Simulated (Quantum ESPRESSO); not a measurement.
# CaAlSiH (P3m1) in Quantum ESPRESSO: equation of state

How stiff is CaAlSiH in PBE, and what volume does it want? The cell is scaled to several volumes.

Everything below comes from runs of Quantum ESPRESSO 7.5. Logs are shortened: lines on timing, memory, paths and dates and some standing lists are left out, and cuts for length are marked.

## Step 1: The structure

Symmetry: P3m1, No. 156, trigonal system. Conventional cell: a = 4.143 Å, b = 4.143 Å, c = 4.698 Å, α = 90.00°, β = 90.00°, γ = 120.00°. Ca (site symmetry 3m) is surrounded by 3 H at 2.42 Å. Around Si (site symmetry 3m) lie 3 Al at 2.45 Å. Al (site symmetry 3m) is surrounded by 1 H at 1.75 Å. H (site symmetry 3m) is surrounded by 1 Al at 1.75 Å.

The cell comes from a database or a generator and needn't be the stable form of this composition.

## Step 2: Single point, PBE, 16.41 Å³/atom

pw.in reads:

```
&CONTROL
  calculation = 'scf'
  prefix = 'pwscf'
  outdir = './tmp'
  pseudo_dir = './pseudo'
  tprnfor = .true.
  tstress = .true.
  disk_io = 'nowf'
/
&SYSTEM
  ibrav = 0
  nat = 4
  ntyp = 4
  ecutwfc = 60
  ecutrho = 480
  nbnd = 15
  occupations = 'smearing'
  smearing = 'fd'
  degauss = 0.00367493
/
&ELECTRONS
  conv_thr = 8d-10
  electron_maxstep = 120
  mixing_beta = 0.5
/
ATOMIC_SPECIES
Ca    40.0780 Ca_pbe_v1.uspp.F.UPF
Si    28.0850 Si.pbe-n-rrkjus_psl.1.0.0.UPF
Al    26.9815 Al.pbe-n-kjpaw_psl.1.0.0.UPF
H      1.0080 H.pbe-rrkjus_psl.1.0.0.UPF
CELL_PARAMETERS angstrom
   4.0586997573    0.0000000000    0.0000000000
  -2.0293498786    3.5149370961    0.0000000000
   0.0000000000    0.0000000000    4.6023169252
ATOMIC_POSITIONS crystal
Ca     0.0000000000    0.0000000000    0.9999210000
Si     0.3333333333    0.6666666667    0.5658920000
Al     0.6666666667    0.3333333333    0.4571120000
H      0.6666666667    0.3333333333    0.0837750000
K_POINTS automatic
8 8 6 0 0 0
```

Potentials or basis: SSSP 1.3 efficiency PBE.

Run with:

```console
$ OMP_NUM_THREADS=1 pw.x -in pw.in > pw.out
```

pw.out:

```text
This program is part of the open-source Quantum ESPRESSO suite
     for quantum simulation of materials; please cite
         "P. Giannozzi et al., J. Phys.:Condens. Matter 21 395502 (2009);
         "P. Giannozzi et al., J. Phys.:Condens. Matter 29 465901 (2017);
         "P. Giannozzi et al., J. Chem. Phys. 152 154105 (2020);
     in publications or presentations arising from this work. More details at

     file Al.pbe-n-kjpaw_psl.1.0.0.UPF: wavefunction(s)  3S 3P renormalized
     Message from routine setup:
     using ibrav=0 with symmetry is DISCOURAGED, use correct ibrav instead

     G-vector sticks info
     --------------------
     sticks:   dense  smooth     PW     G-vecs:    dense   smooth      PW
     Sum        1945     967    283                78769    27817    4469

     Using Slab Decomposition

     bravais-lattice index     =            0
     lattice parameter (alat)  =       7.6698  a.u.
     unit-cell volume          =     443.0754 (a.u.)^3
     number of atoms/cell      =            4
     number of atomic types    =            4
     number of electrons       =        18.00
     number of Kohn-Sham states=           15
     kinetic-energy cutoff     =      60.0000  Ry
     charge density cutoff     =     480.0000  Ry
     scf convergence threshold =      8.0E-10
     mixing beta               =       0.5000
     number of iterations used =            8  plain     mixing
     Exchange-correlation= PBE
                           (   1   4   3   4   0   0   0)

     celldm(1)=   7.669831  celldm(2)=   0.000000  celldm(3)=   0.000000
     celldm(4)=   0.000000  celldm(5)=   0.000000  celldm(6)=   0.000000

     crystal axes: (cart. coord. in units of alat)
               a(1) = (   1.000000   0.000000   0.000000 )
               a(2) = (  -0.500000   0.866025   0.000000 )
               a(3) = (   0.000000   0.000000   1.133939 )

     reciprocal axes: (cart. coord. in units 2 pi/alat)
               b(1) = (  1.000000  0.577350 -0.000000 )
               b(2) = (  0.000000  1.154701  0.000000 )
               b(3) = (  0.000000 -0.000000  0.881882 )

     PseudoPot. # 1 for Ca read from file:
     Ca_pbe_v1.uspp.F.UPF
     Pseudo is Ultrasoft + core correction, Zval = 10.0
     Generated by new atomic code, or converted to UPF format
     Using radial grid of  845 points,  6 beta functions with:
                l(1) =   0
                l(2) =   0
                l(3) =   1
                l(4) =   1
                l(5) =   2
                l(6) =   2
     Q(r) pseudized with  8 coefficients,  rinner =    1.500   1.500   1.500
                                                       1.500   1.500

     PseudoPot. # 2 for Si read from file:
     Si.pbe-n-rrkjus_psl.1.0.0.UPF
     Pseudo is Ultrasoft + core correction, Zval =  4.0
     Generated using "atomic" code by A. Dal Corso  v.5.1
     Using radial grid of 1141 points,  6 beta functions with:
                l(1) =   0
                l(2) =   0
                l(3) =   1
                l(4) =   1
                l(5) =   2
                l(6) =   2
     Q(r) pseudized with 0 coefficients

     PseudoPot. # 3 for Al read from file:
     Al.pbe-n-kjpaw_psl.1.0.0.UPF
     Pseudo is Projector augmented-wave + core cor, Zval =  3.0
     Generated using "atomic" code by A. Dal Corso  v.5.1
     Shape of augmentation charge: PSQ
     Using radial grid of 1135 points,  6 beta functions with:
                l(1) =   0
                l(2) =   0
                l(3) =   1
                l(4) =   1
                l(5) =   2
                l(6) =   2
     Q(r) pseudized with 0 coefficients

     PseudoPot. # 4 for H  read from file:
     H.pbe-rrkjus_psl.1.0.0.UPF
     Pseudo is Ultrasoft, Zval =  1.0
     Generated using "atomic" code by A. Dal Corso  v.5.1
     Using radial grid of  929 points,  2 beta functions with:
                l(1) =   0
                l(2) =   0
     Q(r) pseudized with 0 coefficients

     atomic species   valence    mass     pseudopotential
     Ca               10.00    40.07800     Ca( 1.00)
     Si                4.00    28.08500     Si( 1.00)
     Al                3.00    26.98150     Al( 1.00)
     H                 1.00     1.00800     H ( 1.00)

      6 Sym. Ops. (no inversion) found

   Cartesian axes

     site n.     atom                  positions (alat units)
         1        Ca     tau(   1) = (   0.0000000   0.0000000   1.1338492  )
         2        Si     tau(   2) = (  -0.0000000   0.5773503   0.6416869  )
         3        Al     tau(   3) = (   0.5000000   0.2886751   0.5183370  )
         4        H      tau(   4) = (   0.5000000   0.2886751   0.0949957  )

     number of k points=    50  Fermi-Dirac smearing, width (Ry)=  0.0037
                       cart. coord. in units 2pi/alat
        k(    1) = (   0.0000000   0.0000000   0.0000000), wk =   0.0052083
        k(    2) = (   0.0000000   0.0000000   0.1469803), wk =   0.0104167
        k(    3) = (   0.0000000   0.0000000   0.2939606), wk =   0.0104167
        k(    4) = (   0.0000000   0.0000000  -0.4409409), wk =   0.0052083
        k(    5) = (   0.0000000   0.1443376   0.0000000), wk =   0.0312500
        k(    6) = (   0.0000000   0.1443376   0.1469803), wk =   0.0312500
[... 42 lines left out ...]
        k(   49) = (  -0.1250000  -0.5051815   0.1469803), wk =   0.0625000
        k(   50) = (  -0.1250000  -0.5051815   0.2939606), wk =   0.0625000

     Dense  grid:    78769 G-vectors     FFT dimensions: (  54,  54,  64)

     Smooth grid:    27817 G-vectors     FFT dimensions: (  40,  40,  45)

     Initial potential from superposition of free atoms

     starting charge      17.9917, renormalised to      18.0000
     Starting wfcs are   19 randomized atomic wfcs

     Self-consistent Calculation

     iteration #  1     ecut=    60.00 Ry     beta= 0.50
     Davidson diagonalization with overlap
     ethr =  1.00E-02,  avg # of iterations =  3.7

     Threshold (ethr) on eigenvalues was too large:
     Diagonalizing with lowered threshold

     Davidson diagonalization with overlap
     ethr =  5.71E-04,  avg # of iterations =  2.3

     total energy              =    -127.11836913 Ry
     estimated scf accuracy    <       0.10562082 Ry

     iteration #  2     ecut=    60.00 Ry     beta= 0.50
     Davidson diagonalization with overlap
     ethr =  5.87E-04,  avg # of iterations =  2.0

     total energy              =    -127.12564192 Ry
     estimated scf accuracy    <       0.00914545 Ry

     iteration #  3     ecut=    60.00 Ry     beta= 0.50
     Davidson diagonalization with overlap
     ethr =  5.08E-05,  avg # of iterations =  5.0

     total energy              =    -127.12665484 Ry
     estimated scf accuracy    <       0.00074104 Ry

     iteration #  4     ecut=    60.00 Ry     beta= 0.50
     Davidson diagonalization with overlap
     ethr =  4.12E-06,  avg # of iterations =  5.2

     total energy              =    -127.12673414 Ry
     estimated scf accuracy    <       0.00008742 Ry

     iteration #  5     ecut=    60.00 Ry     beta= 0.50
     Davidson diagonalization with overlap
     ethr =  4.86E-07,  avg # of iterations =  2.0
[... 8 lines left out ...]
     total energy              =    -127.12674226 Ry
     estimated scf accuracy    <       0.00000017 Ry

     iteration #  7     ecut=    60.00 Ry     beta= 0.50
     Davidson diagonalization with overlap
     ethr =  9.40E-10,  avg # of iterations =  3.1

     total energy              =    -127.12674232 Ry
     estimated scf accuracy    <       0.00000002 Ry

     iteration #  8     ecut=    60.00 Ry     beta= 0.50
     Davidson diagonalization with overlap
     ethr =  1.22E-10,  avg # of iterations =  2.5

     total energy              =    -127.12674233 Ry
     estimated scf accuracy    <          5.4E-09 Ry

     iteration #  9     ecut=    60.00 Ry     beta= 0.50
     Davidson diagonalization with overlap
     ethr =  2.98E-11,  avg # of iterations =  2.3

     End of self-consistent calculation

          k = 0.0000 0.0000 0.0000 (  3513 PWs)   bands (ev):

   -33.5619 -14.6475 -14.5378 -14.5378  -2.7913   2.7969   5.4814   6.5214
     6.5214   9.1482  10.1243  10.1243  11.0013  11.0013  11.5625

          k = 0.0000 0.0000 0.1470 (  3507 PWs)   bands (ev):

   -33.5618 -14.6541 -14.5374 -14.5374  -2.6470   2.1665   6.0801   6.6227
     6.6227   9.3638   9.5653   9.5653  10.9297  10.9298  11.8989

          k = 0.0000 0.0000 0.2940 (  3454 PWs)   bands (ev):

   -33.5615 -14.6671 -14.5366 -14.5366  -2.2941   1.1756   6.8637   6.8637
     7.0051   9.0466   9.0466   9.8896  10.1209  10.1209  11.1781

          k = 0.0000 0.0000-0.4409 (  3466 PWs)   bands (ev):

   -33.5613 -14.6736 -14.5362 -14.5362  -2.0617   0.6996   7.0132   7.0132
     7.4562   8.8826   8.8826   9.7192   9.7192  10.1750  10.7562

          k = 0.0000 0.1443 0.0000 (  3495 PWs)   bands (ev):

   -33.5610 -14.6452 -14.5532 -14.5410  -2.6126   2.7176   5.5685   5.7254
     6.3255   9.2176  10.1843  10.2830  10.9504  10.9640  11.3646

          k = 0.0000 0.1443 0.1470 (  3491 PWs)   bands (ev):

   -33.5608 -14.6516 -14.5527 -14.5406  -2.4737   2.1867   5.4098   6.4136
     6.4508   9.1262   9.5359  10.4223  10.6009  11.3370  11.3527
[... 46 lines left out ...]
          k = 0.0000 0.4330-0.4409 (  3480 PWs)   bands (ev):

   -33.5556 -14.6547 -14.6217 -14.5544  -0.8873   1.4978   2.8591   5.4627
     5.4884   8.6652  10.4205  10.8592  11.7488  11.9791  12.3230

          k = 0.0000-0.5774 0.0000 (  3474 PWs)   bands (ev):

   -33.5552 -14.6416 -14.6314 -14.5595  -0.6366   0.5212   4.0624   5.5303
     6.4908   7.8040   9.5761   9.9471  10.0467  11.9106  12.1241

          k = 0.0000-0.5774 0.1470 (  3460 PWs)   bands (ev):

   -33.5551 -14.6408 -14.6359 -14.5590  -0.5958   0.6624   3.6906   5.4726
     6.1879   7.8578   9.5682  10.2766  11.0471  11.9414  12.1602

          k = 0.0000-0.5774 0.2940 (  3474 PWs)   bands (ev):

   -33.5548 -14.6469 -14.6372 -14.5580  -0.5075   1.0270   2.9787   5.3639
     5.5517   8.1581  10.6069  10.9011  11.1614  12.0062  12.2403

          k = 0.0000-0.5774-0.4409 (  3472 PWs)   bands (ev):

   -33.5546 -14.6516 -14.6360 -14.5576  -0.4594   1.3062   2.5666   5.2336
     5.3125   8.5923  10.2561  11.5609  11.6227  12.0504  12.2716

          k = 0.1250 0.2165 0.0000 (  3513 PWs)   bands (ev):

   -33.5593 -14.6413 -14.5776 -14.5482  -2.2635   2.4704   5.0140   5.6136
     5.9116   9.4196   9.5755  10.2037  10.8232  11.5497  11.6594

          k = 0.1250 0.2165 0.1470 (  3486 PWs)   bands (ev):

   -33.5591 -14.6472 -14.5768 -14.5477  -2.1370   2.1629   4.6715   5.6091
     6.4676   9.1523   9.6338  10.6066  10.8685  11.0541  11.6893

          k = 0.1250 0.2165 0.2940 (  3482 PWs)   bands (ev):

   -33.5588 -14.6590 -14.5753 -14.5468  -1.8333   1.4807   4.6049   5.6852
     6.5941   9.3558   9.6242  10.2962  10.7632  11.4446  12.1400

          k = 0.1250 0.2165-0.4409 (  3484 PWs)   bands (ev):

   -33.5587 -14.6648 -14.5746 -14.5463  -1.6401   1.1091   4.6877   5.7313
     6.4326   9.3944  10.0422  10.1599  10.3179  11.7534  12.6706

          k = 0.1250 0.3608 0.0000 (  3464 PWs)   bands (ev):

   -33.5569 -14.6358 -14.6103 -14.5596  -1.6022   1.7838   4.3284   5.1689
     6.1752   8.9393   9.3857  10.0873  10.7764  11.6850  12.2872

          k = 0.1250 0.3608 0.1470 (  3475 PWs)   bands (ev):
[... 84 lines left out ...]
          k = 0.0000-0.2887 0.1470 (  3490 PWs)   bands (ev):

   -33.5584 -14.6454 -14.5892 -14.5482  -1.9776   2.1336   4.2557   5.9079
     6.0158   9.0824   9.5715  10.5003  11.0484  11.3057  12.2879

          k = 0.0000-0.2887 0.2940 (  3471 PWs)   bands (ev):

   -33.5581 -14.6568 -14.5875 -14.5473  -1.6920   1.5863   4.0749   5.8861
     6.1034   9.0551  10.0456  10.3704  11.2186  11.4451  12.5239

          k = 0.0000-0.4330 0.1470 (  3465 PWs)   bands (ev):

   -33.5560 -14.6393 -14.6252 -14.5559  -1.2234   1.4330   3.7142   5.5807
     5.9390   8.3997   9.6750  10.4623  10.9390  11.6238  12.5843

          k = 0.0000-0.4330 0.2940 (  3470 PWs)   bands (ev):

   -33.5558 -14.6496 -14.6229 -14.5549  -1.0236   1.5723   3.0232   5.4929
     5.6225   8.5168  10.5707  10.8648  11.2378  11.8302  12.5373

          k =-0.1250-0.3608 0.1470 (  3475 PWs)   bands (ev):

   -33.5567 -14.6411 -14.6093 -14.5591  -1.5041   1.8040   3.9439   4.9680
     6.2541   9.2298   9.5343  10.5102  10.8736  11.5914  12.3209

          k =-0.1250-0.3608 0.2940 (  3484 PWs)   bands (ev):

   -33.5564 -14.6517 -14.6073 -14.5581  -1.2644   1.6595   3.4379   4.9930
     5.9801   9.4648  10.2823  10.3836  11.4022  11.7299  12.1995

          k =-0.1250-0.5052 0.1470 (  3472 PWs)   bands (ev):

   -33.5551 -14.6369 -14.6316 -14.5673  -0.7131   0.9501   3.6717   4.7988
     6.1590   8.8026   9.6751  10.2053  11.2747  11.9647  12.1181

          k =-0.1250-0.5052 0.2940 (  3473 PWs)   bands (ev):

   -33.5548 -14.6466 -14.6294 -14.5662  -0.5788   1.2333   3.0080   4.7243
     5.6218   9.1179  10.4786  10.7623  11.1770  12.0203  12.1882

     the Fermi energy is     7.5858 ev

!    total energy              =    -127.12674233 Ry
     estimated scf accuracy    <          2.3E-10 Ry
     smearing contrib. (-TS)   =      -0.00001290 Ry
     internal energy E=F+TS    =    -127.12672943 Ry

     The total energy is F=E-TS. E is the sum of the following terms:
     one-electron contribution =     -27.60495658 Ry
     hartree contribution      =      19.51399886 Ry
     xc contribution           =     -21.46986765 Ry
     ewald contribution        =     -62.86702078 Ry
     one-center paw contrib.   =     -34.69888327 Ry

     convergence has been achieved in   9 iterations

     Forces acting on atoms (cartesian axes, Ry/au):

     atom    1 type  1   force =     0.00000000    0.00000000    0.00140278
     atom    2 type  2   force =     0.00000000    0.00000000    0.00259533
     atom    3 type  3   force =     0.00000000   -0.00000000    0.00349105
     atom    4 type  4   force =     0.00000000    0.00000000   -0.00748915

     Total force =     0.008774     Total SCF correction =     0.000007

     Computing stress (Cartesian axis) and pressure

          total   stress  (Ry/bohr**3)                   (kbar)     P=       44.56
   0.00034884  -0.00000000   0.00000000           51.32       -0.00        0.00
  -0.00000000   0.00034884   0.00000000           -0.00       51.32        0.00
   0.00000000   0.00000000   0.00021101            0.00        0.00       31.04

=------------------------------------------------------------------------------=
   JOB DONE.
=------------------------------------------------------------------------------=
```

Run time: 70 s. Hardware: 1 thread of Arm Neoverse V1, shared host; peak memory 0.35 GiB.

Results:

* Free energy: -1729.6474 eV
* Pressure: 4.5 GPa
* Largest force: 0.193 eV/Å
* Band gap on the k mesh: 0.35 eV, indirect (least direct gap 1.31 eV)

## Step 3: Single point, PBE, 16.76 Å³/atom

Edit pw.in of step 2 so:

```diff
@@ -31,5 +31,5 @@
 CELL_PARAMETERS angstrom
-   4.0586997573    0.0000000000    0.0000000000
-  -2.0293498786    3.5149370961    0.0000000000
-   0.0000000000    0.0000000000    4.6023169252
+   4.0872830917    0.0000000000    0.0000000000
+  -2.0436415458    3.5396909899    0.0000000000
+   0.0000000000    0.0000000000    4.6347286757
 ATOMIC_POSITIONS crystal
```

Potentials or basis: SSSP 1.3 efficiency PBE.

Run with:

```console
$ OMP_NUM_THREADS=1 pw.x -in pw.in > pw.out
```

It took 71 s on 1 thread of Arm Neoverse V1, shared host; peak memory 0.36 GiB.

It converged, with:

| Quantity | Value |
| --- | --- |
| Free energy | -1729.6790 eV |
| Pressure | 2.8 GPa |
| Largest force | 0.125 eV/Å |
| Band gap on the k mesh | 0.36 eV, indirect (least direct gap 1.29 eV) |

## Step 4: Single point, PBE, 17.11 Å³/atom

Edit pw.in of step 3 so:

```diff
@@ -31,5 +31,5 @@
 CELL_PARAMETERS angstrom
-   4.0872830917    0.0000000000    0.0000000000
-  -2.0436415458    3.5396909899    0.0000000000
-   0.0000000000    0.0000000000    4.6347286757
+   4.1154721418    0.0000000000    0.0000000000
+  -2.0577360708    3.5641034233    0.0000000000
+   0.0000000000    0.0000000000    4.6666933318
 ATOMIC_POSITIONS crystal
```

Run with:

```console
$ OMP_NUM_THREADS=1 pw.x -in pw.in > pw.out
```

Wall time 72 s (1 thread of Arm Neoverse V1, shared host); peak memory 0.37 GiB.

Results (log left out):

| Property | Result |
| --- | --- |
| Free energy | -1729.6969 eV |
| Pressure | 1.3 GPa |
| Largest force | 0.061 eV/Å |
| Band gap on the k mesh | 0.37 eV, indirect (least direct gap 1.26 eV) |

## Step 5: Single point, PBE, 17.46 Å³/atom

Edit pw.in of step 4 so:

```diff
@@ -31,5 +31,5 @@
 CELL_PARAMETERS angstrom
-   4.1154721418    0.0000000000    0.0000000000
-  -2.0577360708    3.5641034233    0.0000000000
-   0.0000000000    0.0000000000    4.6666933318
+   4.1432802295    0.0000000000    0.0000000000
+  -2.0716401147    3.5881859337    0.0000000000
+   0.0000000000    0.0000000000    4.6982260000
 ATOMIC_POSITIONS crystal
```

Run with:

```console
$ OMP_NUM_THREADS=1 pw.x -in pw.in > pw.out
```

Run time: 73 s. Hardware: 1 thread of Arm Neoverse V1, shared host; peak memory 0.38 GiB.

Results (log left out):

* Free energy: -1729.7024 eV
* Pressure: 0.0 GPa
* Largest force: 0.006 eV/Å
* Band gap on the k mesh: 0.37 eV, indirect (least direct gap 1.24 eV)

## Step 6: Single point, PBE, 17.81 Å³/atom

Edit pw.in of step 5 so:

```diff
@@ -31,5 +31,5 @@
 CELL_PARAMETERS angstrom
-   4.1432802295    0.0000000000    0.0000000000
-  -2.0716401147    3.5881859337    0.0000000000
-   0.0000000000    0.0000000000    4.6982260000
+   4.1707199711    0.0000000000    0.0000000000
+  -2.0853599855    3.6119494470    0.0000000000
+   0.0000000000    0.0000000000    4.7293409862
 ATOMIC_POSITIONS crystal
```

Potentials or basis: SSSP 1.3 efficiency PBE.

Run with:

```console
$ OMP_NUM_THREADS=1 pw.x -in pw.in > pw.out
```

Wall time 73 s (1 thread of Arm Neoverse V1, shared host); peak memory 0.38 GiB.

The run converged. Its results:

```
Free energy            : -1729.6966 eV
Pressure               : -1.3 GPa
Largest force          : 0.054 eV/Å
Band gap on the k mesh : 0.38 eV, indirect (least direct gap 1.22 eV)
```

## Step 7: Single point, PBE, 18.16 Å³/atom

Edit pw.in of step 6 so:

```diff
@@ -31,5 +31,5 @@
 CELL_PARAMETERS angstrom
-   4.1707199711    0.0000000000    0.0000000000
-  -2.0853599855    3.6119494470    0.0000000000
-   0.0000000000    0.0000000000    4.7293409862
+   4.1978033272    0.0000000000    0.0000000000
+  -2.0989016635    3.6354043214    0.0000000000
+   0.0000000000    0.0000000000    4.7600518532
 ATOMIC_POSITIONS crystal
```

Run with:

```console
$ OMP_NUM_THREADS=1 pw.x -in pw.in > pw.out
```

Run time: 74 s. Hardware: 1 thread of Arm Neoverse V1, shared host; peak memory 0.39 GiB.

It converged, with:

* Free energy: -1729.6807 eV
* Pressure: -2.4 GPa
* Largest force: 0.106 eV/Å
* Band gap on the k mesh: 0.39 eV, indirect (least direct gap 1.20 eV)

## Step 8: Single point, PBE, 18.51 Å³/atom

Edit pw.in of step 7 so:

```diff
@@ -31,5 +31,5 @@
 CELL_PARAMETERS angstrom
-   4.1978033272    0.0000000000    0.0000000000
-  -2.0989016635    3.6354043214    0.0000000000
-   0.0000000000    0.0000000000    4.7600518532
+   4.2245416489    0.0000000000    0.0000000000
+  -2.1122708244    3.6585603872    0.0000000000
+   0.0000000000    0.0000000000    4.7903714722
 ATOMIC_POSITIONS crystal
```

Run with:

```console
$ OMP_NUM_THREADS=1 pw.x -in pw.in > pw.out
```

It took 76 s on 1 thread of Arm Neoverse V1, shared host; peak memory 0.39 GiB.

The run converged. Its results:

- Free energy: -1729.6556 eV
- Pressure: -3.4 GPa
- Largest force: 0.155 eV/Å
- Band gap on the k mesh: 0.39 eV, indirect (least direct gap 1.17 eV)

[end of part 1 of 2]
